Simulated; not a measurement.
# Sr (Fm-3m): notebook

One crystal, Sr, is run at these levels: PBEsol; tasks: relaxation of cell and atoms.

Program: an electronic-structure code. These are calculated values, not measurements. Logs are shortened: lines on timing, memory, paths and dates and some standing lists are left out, and cuts for length are marked.

## (1) Starting point

Symmetry: Fm-3m, No. 225, cubic system. The conventional cell has a = 6.085 Å, b = 6.085 Å, c = 6.085 Å, α = 90.00°, β = 90.00°, γ = 90.00°. Sr (site symmetry m-3m) has 12 Sr at 4.30 Å as nearest neighbours.

## (2) Relaxation of cell and atoms, PBEsol

input.yaml

```yaml
crystal:
  lattice:
    - [0.0, 3.04235, 3.04235]
    - [3.04235, 0.0, 3.04235]
    - [3.04235, 3.04235, 0.0]
  atoms:
    - { symbol: Sr, position: [0.0, 0.0, 0.0] }
kpoints:
  mp_grid: { grid: [8, 8, 8] }
scf:
  occupations: { method: fermi_dirac, width: 0.05 }
hamiltonian:
  xc: pbesol
  pseudopotentials: { kind: all_electron, lapw: { basis_error: 0.001 } }
output:
  forces: true
  stress: true
relax:
  f_tol: 0.01
  max_steps: 60
  cell: {}
```

Potentials or basis: all-electron LAPW, scalar-relativistic.

The run is started by

```sh
dft run input.yaml --threads 1 --pin off --max-ram 3072MiB --backend cpu --events-out ev --progress --plain --runs-dir out
```

Log:

```text
Warning: RAYON_NUM_THREADS=1 ignored (pool sized by the plan → 1); use --threads N
The last accepted step is kept in <dir> (removed where the run ends without a failure and the disk answers)
LAPW: plane waves up to 4.453 Å⁻¹, error target 1.0e-3 eV per atom; small_component_spin mean_spin; Sr in spheres of 2.087 Å, 20 of its electrons in bands, Dirac shells [] (how accurate: hamiltonian.pseudopotentials.lapw.basis_error, Limitations)
Engine: dft, aarch64-unknown-linux-gnu
Pseudopotentials: kind: all_electron
Pseudopotential: Sr, LAPW, valence charge 20, lapw/all_electron/scalar/gaussian/Sr, Koelling and Harmon's equation, gaussian nucleus
Functional definition: PBEsol
  exchange = pbesol_x
  correlation = pbesol_c
Crystal: 1 atoms, lattice volume = 56.319 Å³
Basis set: ecut = 75.54859832828815 eV, 65 PW (Γ), exchange–correlation at level 2
Bands: 14, of which v1, the nominal top of the filled ones, is band 10 counted from 1 (9 counted from 0)
Symmetry: 48 space group operations
Space group: Fm-3m (ITA 225), of the structure as read, at distance tolerance 3.8e-5 Å
k-points: 29 of 512
Non-local potential: Sr, projectors of the file, none
Initial density: superposition of atomic densities (chi_scale 0.1, normalization cell)
Initial wavefunctions: plane waves of lowest kinetic energy (no species holds an atomic orbital)
Functional: x = pbesol(κ = 0.804, μ = 0.12345679012345678), c = pbesol(β = 0.046)
iter 1 solved again at ethr=6.69e-5 eV; its pass at ethr=1.00e-1 eV (dr2=1.34e-2 eV) is discarded
SCF iter   1: F=—  HF=-86467.105085 eV  |F-HF|=—  |Δ(HF+E_count)|=         —  Δρ=3.22e-3  dr2=1.34e-2  ethr=6.69e-5  ⟨swp⟩=3.3  Hψ=2655  notcnv=0
preconditioner: auto → Kerker (q_TF=auto, 2.296 Å⁻¹)  [metal: Δε(μ)=0.093 eV  Ē_g=3.471 eV  σ=0.050 eV  W_gap=0.43  n_scr=14 (ndim 8)  ℏωp=7.0 eV  f_vac=0.000  D(μ)=0.99/eV (n_scr^D=0)]
SCF iter   2: F=—  HF=-86467.108068 eV  |F-HF|=—  |Δ(HF+E_count)|=   2.98e-3  Δρ=2.51e-3  dr2=8.51e-3  ethr=6.68e-5  ⟨swp⟩=2.0  Hψ=1258  notcnv=0
SCF iter   3: F=—  HF=-86467.109275 eV  |F-HF|=—  |Δ(HF+E_count)|=   1.21e-3  Δρ=8.63e-4  dr2=1.14e-3  ethr=4.25e-5  ⟨swp⟩=2.0  Hψ=1226  notcnv=0
iter 4 solved again at ethr=2.46e-7 eV; its pass at ethr=5.72e-6 eV (dr2=4.91e-5 eV) is discarded
SCF iter   4: F=—  HF=-86467.109267 eV  |F-HF|=—  |Δ(HF+E_count)|=   7.36e-6  Δρ=1.94e-4  dr2=4.91e-5  ethr=2.46e-7  ⟨swp⟩=2.0  Hψ=2081  notcnv=0
SCF iter   5: F=—  HF=-86467.109195 eV  |F-HF|=—  |Δ(HF+E_count)|=   7.25e-5  Δρ=1.10e-4  dr2=1.12e-5  ethr=2.45e-7  ⟨swp⟩=2.0  Hψ=1258  notcnv=0
SCF iter   6: F=—  HF=-86467.109195 eV  |F-HF|=—  |Δ(HF+E_count)|=   9.57e-8  Δρ=5.07e-5  dr2=2.63e-6  ethr=5.62e-8  ⟨swp⟩=2.0  Hψ=1258  notcnv=0
SCF iter   7: F=-86467.109195 eV  HF=-86467.109195 eV  |F-HF|=1.44e-8  |Δ(HF+E_count)|=   9.86e-8  Δρ=9.74e-6  dr2=9.19e-8  ethr=1.31e-8  ⟨swp⟩=2.0  Hψ=1258  notcnv=0
SCF 1 converged in 7 iterations: F = -86467.109195 eV  dr2 = 9.19e-8
relax step   1: F+E_penalty+E_count = -86467.10919520 eV  Δ(F+E_penalty+E_count) = +0.000e0 eV  max|allowed force component| = 0.000e0 eV/Å  Δτ_max = 0.0000 Å  P = -0.898 GPa  Ω = 56.319 Å³  (7 SCF iters, accepted)
Crystal: 1 atoms, lattice volume = 54.915 Å³
Basis set: ecut = 76.83115020861479 eV, 65 PW (Γ), exchange–correlation at level 2
Initial density: handed on by an earlier stage of this run
Initial wavefunctions: those handed on with the density
iter 1 solved again at ethr=5.92e-8 eV; its pass at ethr=1.00e-1 eV (dr2=1.18e-5 eV) is discarded
SCF iter   1: F=—  HF=-86467.115999 eV  |F-HF|=—  |Δ(HF+E_count)|=         —  Δρ=1.41e-4  dr2=1.52e-5  ethr=5.92e-8  ⟨swp⟩=4.9  Hψ=2348  notcnv=0
preconditioner: auto → none  [insulator: Δε(μ)=0.115 eV  Ē_g=3.501 eV  σ=0.050 eV  W_gap=0.51  n_scr=14 (ndim 8)  ℏωp=7.1 eV  f_vac=0.000  D(μ)=0.91/eV (n_scr^D=0)  ε∞_Penn≈5.1]
SCF iter   2: F=—  HF=-86467.116007 eV  |F-HF|=—  |Δ(HF+E_count)|=   7.82e-6  Δρ=7.24e-5  dr2=4.05e-6  ethr=5.92e-8  ⟨swp⟩=2.0  Hψ=1258  notcnv=0
iter 3 solved again at ethr=1.13e-11 eV; its pass at ethr=2.03e-8 eV (dr2=2.25e-9 eV) is discarded
SCF iter   3: F=-86467.116011 eV  HF=-86467.116011 eV  |F-HF|=7.56e-8  |Δ(HF+E_count)|=   3.73e-6  Δρ=1.79e-6  dr2=2.29e-9  ethr=1.13e-11  ⟨swp⟩=3.2  Hψ=2129  notcnv=0
SCF 2 converged in 3 iterations: F = -86467.116011 eV  dr2 = 2.29e-9
relax step   2: F+E_penalty+E_count = -86467.11601055 eV  Δ(F+E_penalty+E_count) = -6.815e-3 eV  max|allowed force component| = 0.000e0 eV/Å  Δτ_max = 0.0000 Å  P = -0.653 GPa  Ω = 54.915 Å³  (3 SCF iters, accepted)
Crystal: 1 atoms, lattice volume = 51.498 Å³
Basis set: ecut = 80.19327304659099 eV, 65 PW (Γ), exchange–correlation at level 2
iter 1 solved again at ethr=4.90e-7 eV; its pass at ethr=1.00e-1 eV (dr2=9.81e-5 eV) is discarded
SCF iter   1: F=—  HF=-86467.122389 eV  |F-HF|=—  |Δ(HF+E_count)|=         —  Δρ=3.80e-4  dr2=9.93e-5  ethr=4.90e-7  ⟨swp⟩=4.2  Hψ=2375  notcnv=0
preconditioner: auto → none  [insulator: Δε(μ)=0.165 eV  Ē_g=3.609 eV  σ=0.050 eV  W_gap=0.61  n_scr=14 (ndim 8)  ℏωp=7.3 eV  f_vac=0.000  D(μ)=0.67/eV (n_scr^D=0)  ε∞_Penn≈5.1]
SCF iter   2: F=—  HF=-86467.122446 eV  |F-HF|=—  |Δ(HF+E_count)|=   5.72e-5  Δρ=1.95e-4  dr2=2.64e-5  ethr=4.90e-7  ⟨swp⟩=2.0  Hψ=1258  notcnv=0
iter 3 solved again at ethr=2.14e-11 eV; its pass at ethr=1.32e-7 eV (dr2=4.27e-9 eV) is discarded
SCF iter   3: F=—  HF=-86467.122471 eV  |F-HF|=—  |Δ(HF+E_count)|=   2.49e-5  Δρ=2.61e-6  dr2=4.30e-9  ethr=2.14e-11  ⟨swp⟩=3.6  Hψ=2172  notcnv=0
SCF iter   4: F=-86467.122471 eV  HF=-86467.122471 eV  |F-HF|=1.50e-9  |Δ(HF+E_count)|=   7.55e-8  Δρ=6.71e-7  dr2=3.35e-10  ethr=2.14e-11  ⟨swp⟩=2.9  Hψ=1285  notcnv=0
SCF 3 converged in 4 iterations: F = -86467.122471 eV  dr2 = 3.35e-10
relax step   3: F+E_penalty+E_count = -86467.12247071 eV  Δ(F+E_penalty+E_count) = -6.460e-3 eV  max|allowed force component| = 0.000e0 eV/Å  Δτ_max = 0.0000 Å  P = +0.083 GPa  Ω = 51.498 Å³  (4 SCF iters, accepted)
Crystal: 1 atoms, lattice volume = 51.862 Å³
Basis set: ecut = 79.8177763532855 eV, 65 PW (Γ), exchange–correlation at level 2
iter 1 solved again at ethr=3.81e-9 eV; its pass at ethr=1.00e-1 eV (dr2=7.63e-7 eV) is discarded
SCF iter   1: F=—  HF=-86467.122557 eV  |F-HF|=—  |Δ(HF+E_count)|=         —  Δρ=3.84e-5  dr2=1.02e-6  ethr=3.81e-9  ⟨swp⟩=4.9  Hψ=2357  notcnv=0
preconditioner: auto → none  [insulator: Δε(μ)=0.165 eV  Ē_g=3.597 eV  σ=0.050 eV  W_gap=0.63  n_scr=14 (ndim 8)  ℏωp=7.3 eV  f_vac=0.000  D(μ)=0.69/eV (n_scr^D=0)  ε∞_Penn≈5.1]
SCF iter   2: F=—  HF=-86467.122557 eV  |F-HF|=—  |Δ(HF+E_count)|=   5.81e-7  Δρ=1.98e-5  dr2=2.74e-7  ethr=3.81e-9  ⟨swp⟩=2.0  Hψ=1258  notcnv=0
iter 3 solved again at ethr=1.00e-12 eV; its pass at ethr=1.37e-9 eV (dr2=1.46e-11 eV) is discarded
SCF iter   3: F=-86467.122557 eV  HF=-86467.122557 eV  |F-HF|=4.51e-10  |Δ(HF+E_count)|=   2.62e-7  Δρ=1.58e-7  dr2=1.56e-11  ethr=1.00e-12  ⟨swp⟩=3.1  Hψ=2123  notcnv=0
SCF 4 converged in 3 iterations: F = -86467.122557 eV  dr2 = 1.56e-11
relax step   4: F+E_penalty+E_count = -86467.12255738 eV  Δ(F+E_penalty+E_count) = -8.666e-5 eV  max|allowed force component| = 0.000e0 eV/Å  Δτ_max = 0.0000 Å  P = -0.006 GPa  Ω = 51.862 Å³  (3 SCF iters, accepted)
iter 1 solved again at ethr=1.00e-12 eV; its pass at ethr=1.00e-1 eV (dr2=1.54e-11 eV) is discarded
SCF iter   1: F=—  HF=-86467.122557 eV  |F-HF|=—  |Δ(HF+E_count)|=         —  Δρ=1.59e-7  dr2=1.58e-11  ethr=1.20e-12 (applied; sched 1.00e-12)  ⟨swp⟩=4.4  Hψ=2204  notcnv=0
SCF iter   2: F=-86467.122557 eV  HF=-86467.122557 eV  |F-HF|=7.71e-10  |Δ(HF+E_count)|=   2.33e-8  Δρ=8.18e-8  dr2=4.34e-12  ethr=1.17e-12 (applied; sched 1.00e-12)  ⟨swp⟩=2.2  Hψ=1263  notcnv=0
SCF 5 converged in 2 iterations: F = -86467.122557 eV  dr2 = 4.34e-12
relax step   5: F+E_penalty+E_count = -86467.12255726 eV  Δ(F+E_penalty+E_count) = +1.148e-7 eV  max|allowed force component| = 0.000e0 eV/Å  Δτ_max = 0.0000 Å  P = -0.006 GPa  Ω = 51.862 Å³  stress off target by 6.12e-3 GPa  SCF on the basis re-selected at this cell (its energy is not comparable with the rows above)  (2 SCF iters)
basis re-selected at this cell: Δ(F+E_penalty+E_count) = +1.148e-7 eV, ΔP = +0.000 GPa vs the last step (what re-selecting the basis moved, after the strain that the cell walked since its last selection, with what the two solves' SCF thresholds leave and, on support functions, any second-order correction that the steps lacked; it is no measure of the basis error at this ecutwfc). This SCF's stress stands 6.12e-3 GPa from its target on what of the cell is left free (relax.cell.stress_tol is 5.00e-2 GPa) and its largest allowed force component is 0.00e0 eV/Å (relax.f_tol is 1.00e-2 eV/Å): within both
SCF converged after 2 iterations
Free energy (F): -86467.122557 eV
Harris-Foulkes:  -86467.122557 eV  (|F-HF|=7.71e-10)
Internal energy: -86467.116215 eV  (E = F + TS)
E sigma→0 (E₀):  -86467.119386 eV
Entropy (-TS):   -0.006342 eV (-6.342 meV/atom)
Fermi energy:    6.336651 eV
--- Per-component energies (eV) ---
  E_band       = -1293.033706
  E_kinetic    = 89025.185852
  E_xc         = -2809.161276
  E_electrostatic = -172683.140791  (all electrons and nuclei)
  E_smearing   = -0.006342  (= −TS)
  E_closure    = 0.000000  (closes the sum)
  E_atoms      = -86465.300749  (free atoms, spherical and without spin; not in F)
  Σ components = -86467.122557   (vs F -86467.122557, Δ=0.00e0)
  Basis errors (estimates in eV, not in F): energy 3.3e-4 per atom: plane waves 3.2e-4 (1.7e-4 summed), levels above the bands 6.5e-29, relativity 8.0e-9, radial functions 6.5e-6, core shells 5.6e-9; eigenvalues (radial functions only) 6.7e-7; not estimated: angular momenta, meshes, grids; target (lapw.basis_error) 1.0e-3; muffin-tin radii Sr 2.030 Å
--- Forces (eV/Å), atoms counted from 1 ---
  atom   1  Sr    -0.00000000     0.00000000    -0.00000000
  max |Σ_I F_I| component: 3.90e-32 eV/Å
--- Stress (GPa, compression-positive) ---
       -0.006123       0.000000       0.000000
        0.000000      -0.006123       0.000000
        0.000000       0.000000      -0.006123
  P = ⅓ Tr σ = -0.0061 GPa (-0.061 kbar)
--- Relaxed structure (4 steps of the walk, 4 accepted, 1 SCFs on fresh bases) ---
  F+E_penalty+E_count = -86467.12255726 eV   max|allowed force component| = 0.000e0 eV/Å   (the final SCF, on the basis selected at the relaxed cell)
  cell:  # Å, volume = 51.8618 Å³
    - [-1.1719355675659856e-33, 2.959869532308529, 2.959869532308529]
    - [2.959869532308529, 1.3868965752037682e-33, 2.959869532308529]
    - [2.959869532308529, 2.959869532308529, 4.952064694470401e-34]
  atoms:
    - { symbol: Sr, position: [0.0, 0.0, 0.0] }
```

Run time: 4.3 s. Hardware: 1 thread of Arm Neoverse V2, shared host; peak memory 0.21 GiB.

Results:

| Quantity | Value |
| --- | --- |
| Free energy | -86467.1226 eV |
| Relaxed volume | 51.86 Å³/atom |
| Relaxed cell | a = 4.186 Å, b = 4.186 Å, c = 4.186 Å, α = 60.00°, β = 60.00°, γ = 60.00° |
| Space group after relaxing (to 0.05 Å) | Fm-3m (No. 225) |
| Energy gained by relaxing | 13.4 meV/atom |
| Ionic steps | 5 |
| Pressure after relaxing | 0.0 GPa |

Step by step:
| step | energy change (eV) | largest force (eV/Å) | volume (Å³) |
| --- | --- | --- | --- |
| 1 | 0.0000 | 0.0000 | 56.32 |
| 2 | -0.0068 | 0.0000 | 54.92 |
| 3 | -0.0133 | 0.0000 | 51.50 |
| 4 | -0.0134 | 0.0000 | 51.86 |
| 5 | -0.0134 | 0.0000 | 51.86 |

Final structure:
```
CELL_PARAMETERS angstrom
0.00000 2.95987 2.95987
2.95987 0.00000 2.95987
2.95987 2.95987 0.00000
ATOMIC_POSITIONS crystal
Sr 0.00000 0.00000 0.00000
```

## (3) Relaxation of cell and atoms, PBEsol, target pressure 5 GPa, at which the enthalpy is minimised

Changes to input.yaml since step 2:

```diff
@@ -20,2 +20,2 @@
   max_steps: 60
-  cell: {}
+  cell: { p_target: 5 }
```

Potentials or basis: all-electron LAPW, scalar-relativistic.

The run is started by

```sh
dft run input.yaml --threads 1 --pin off --max-ram 3072MiB --backend cpu --events-out ev --progress --plain --runs-dir out
```

Wall time 5.6 s (1 thread of Arm Neoverse V2, shared host); peak memory 0.21 GiB.

It converged, with:

* Free energy: -86466.9699 eV
* Relaxed volume: 40.04 Å³/atom
* Relaxed cell: a = 3.840 Å, b = 3.840 Å, c = 3.840 Å, α = 60.00°, β = 60.00°, γ = 60.00°
* Space group after relaxing (to 0.05 Å): Fm-3m (No. 225)
* Energy change on relaxing (the enthalpy is what falls): +139.3 meV/atom
* Ionic steps: 6
* Pressure after relaxing: 5.0 GPa

Step by step:
| step | energy change (eV) | largest force (eV/Å) | volume (Å³) |
| --- | --- | --- | --- |
| 1 | 0.0000 | 0.0000 | 56.32 |
| 2 | -0.0040 | 0.0000 | 48.48 |
| 3 | 0.0971 | 0.0000 | 41.54 |
| 4 | 0.1472 | 0.0000 | 39.80 |
| 5 | 0.1393 | 0.0000 | 40.04 |
| 6 | 0.1393 | 0.0000 | 40.04 |

Final structure:
```xyz
1
Lattice="0.0000 2.7154 2.7154 2.7154 0.0000 2.7154 2.7154 2.7154 0.0000" Properties=species:S:1:pos:R:3 pbc="T T T"
Sr    0.0000    0.0000    0.0000
```

Caveat: the volume moved by over 15 %.

## (4) Relaxation of cell and atoms, PBEsol, target pressure 10 GPa, at which the enthalpy is minimised

Changes to input.yaml since step 3:

```diff
@@ -20,2 +20,2 @@
   max_steps: 60
-  cell: { p_target: 5 }
+  cell: { p_target: 10 }
```

Potentials or basis: all-electron LAPW, scalar-relativistic.

The run is started by

```sh
dft run input.yaml --threads 1 --pin off --max-ram 3072MiB --backend cpu --events-out ev --progress --plain --runs-dir out
```

Log:

```text
Warning: RAYON_NUM_THREADS=1 ignored (pool sized by the plan → 1); use --threads N
The last accepted step is kept in <dir> (removed where the run ends without a failure and the disk answers)
LAPW: plane waves up to 4.453 Å⁻¹, error target 1.0e-3 eV per atom; small_component_spin mean_spin; Sr in spheres of 2.087 Å, 20 of its electrons in bands, Dirac shells [] (how accurate: hamiltonian.pseudopotentials.lapw.basis_error, Limitations)
Engine: dft, aarch64-unknown-linux-gnu
Pseudopotentials: kind: all_electron
Pseudopotential: Sr, LAPW, valence charge 20, lapw/all_electron/scalar/gaussian/Sr, Koelling and Harmon's equation, gaussian nucleus
Functional definition: PBEsol
  exchange = pbesol_x
  correlation = pbesol_c
Crystal: 1 atoms, lattice volume = 56.319 Å³
Basis set: ecut = 75.54859832828815 eV, 65 PW (Γ), exchange–correlation at level 2
Bands: 14, of which v1, the nominal top of the filled ones, is band 10 counted from 1 (9 counted from 0)
Symmetry: 48 space group operations
Space group: Fm-3m (ITA 225), of the structure as read, at distance tolerance 3.8e-5 Å
k-points: 29 of 512
Non-local potential: Sr, projectors of the file, none
Initial density: superposition of atomic densities (chi_scale 0.1, normalization cell)
Initial wavefunctions: plane waves of lowest kinetic energy (no species holds an atomic orbital)
Functional: x = pbesol(κ = 0.804, μ = 0.12345679012345678), c = pbesol(β = 0.046)
iter 1 solved again at ethr=6.69e-5 eV; its pass at ethr=1.00e-1 eV (dr2=1.34e-2 eV) is discarded
SCF iter   1: F=—  HF=-86467.105085 eV  |F-HF|=—  |Δ(HF+E_count)|=         —  Δρ=3.22e-3  dr2=1.34e-2  ethr=6.69e-5  ⟨swp⟩=3.3  Hψ=2655  notcnv=0
preconditioner: auto → Kerker (q_TF=auto, 2.296 Å⁻¹)  [metal: Δε(μ)=0.093 eV  Ē_g=3.471 eV  σ=0.050 eV  W_gap=0.43  n_scr=14 (ndim 8)  ℏωp=7.0 eV  f_vac=0.000  D(μ)=0.99/eV (n_scr^D=0)]
[... 66 lines left out ...]
SCF converged after 2 iterations
Free energy (F): -86466.692166 eV
Harris-Foulkes:  -86466.692166 eV  (|F-HF|=3.10e-9)
Internal energy: -86466.683381 eV  (E = F + TS)
E sigma→0 (E₀):  -86466.687773 eV
Entropy (-TS):   -0.008785 eV (-8.785 meV/atom)
Fermi energy:    10.477318 eV
--- Per-component energies (eV) ---
  E_band       = -1195.160064
  E_kinetic    = 89030.874042
  E_xc         = -2811.568980
  E_electrostatic = -172685.988443  (all electrons and nuclei)
  E_smearing   = -0.008785  (= −TS)
  E_closure    = 0.000000  (closes the sum)
  E_atoms      = -86465.300749  (free atoms, spherical and without spin; not in F)
  Σ components = -86466.692166   (vs F -86466.692166, Δ=0.00e0)
  Basis errors (estimates in eV, not in F): energy 5.9e-4 per atom: plane waves 5.8e-4 (3.1e-4 summed), levels above the bands 2.1e-37, relativity 1.3e-8, radial functions 1.4e-5, core shells 4.3e-7; eigenvalues (radial functions only) 1.1e-6; not estimated: angular momenta, meshes, grids; target (lapw.basis_error) 1.0e-3; muffin-tin radii Sr 1.763 Å
--- Forces (eV/Å), atoms counted from 1 ---
  atom   1  Sr    -0.00000000     0.00000000     0.00000000
  max |Σ_I F_I| component: 7.81e-32 eV/Å
--- Stress (GPa, compression-positive) ---
       10.027126      -0.000000      -0.000000
       -0.000000      10.027126      -0.000000
       -0.000000      -0.000000      10.027126
  P = ⅓ Tr σ = 10.0271 GPa (100.271 kbar)
--- Relaxed structure (5 steps of the walk, 5 accepted, 1 SCFs on fresh bases) ---
  F+E_penalty+E_count = -86466.69216554 eV   max|allowed force component| = 0.000e0 eV/Å   (the final SCF, on the basis selected at the relaxed cell)
  cell:  # Å, volume = 33.9916 Å³
    - [1.0318128366613568e-33, 2.571069626066414, 2.571069626066414]
    - [2.571069626066414, -3.5349143478213157e-34, 2.571069626066414]
    - [2.571069626066414, 2.571069626066414, -1.6337036580471485e-33]
  atoms:
    - { symbol: Sr, position: [0.0, 0.0, 0.0] }
```

It took 6 s on 1 thread of Arm Neoverse V2, shared host; peak memory 0.21 GiB.

Results:

```
Free energy                                            : -86466.6922 eV
Relaxed volume                                         : 33.99 Å³/atom
Relaxed cell                                           : a = 3.636 Å, b = 3.636 Å, c = 3.636 Å, α = 60.00°, β = 60.00°, γ = 60.00°
Space group after relaxing (to 0.05 Å)                 : Fm-3m (No. 225)
Energy change on relaxing (the enthalpy is what falls) : +417.0 meV/atom
Ionic steps                                            : 6
Pressure after relaxing                                : 10.0 GPa
```

The path:
| step | energy change (eV) | largest force (eV/Å) | volume (Å³) |
| --- | --- | --- | --- |
| 1 | 0.0000 | 0.0000 | 56.32 |
| 2 | -0.0040 | 0.0000 | 48.48 |
| 3 | 0.1007 | 0.0000 | 41.40 |
| 4 | 0.3544 | 0.0000 | 35.05 |
| 5 | 0.4170 | 0.0000 | 33.99 |
| 6 | 0.4170 | 0.0000 | 33.99 |

Final structure:
```
CELL_PARAMETERS angstrom
0.00000 2.57107 2.57107
2.57107 0.00000 2.57107
2.57107 2.57107 0.00000
ATOMIC_POSITIONS crystal
Sr 0.00000 0.00000 0.00000
```

Caveat: the volume moved by over 15 %.

## (5) Summary

```tsv
cell	pressure (GPa)
relaxed	0.0
relaxed to 5 GPa	5.0
relaxed to 10 GPa	10.0
```

Alike in all rows: task relaxation of cell and atoms; level PBEsol; potentials or basis all-electron LAPW, scalar-relativistic; no spin polarisation; k mesh 8 × 8 × 8; smearing fermi-dirac 0.05 eV; basis error allowed 0.001 eV/atom.

Caveats: the volume moved by over 15 % (some runs).

Compare energies only between runs with the same functional and basis.
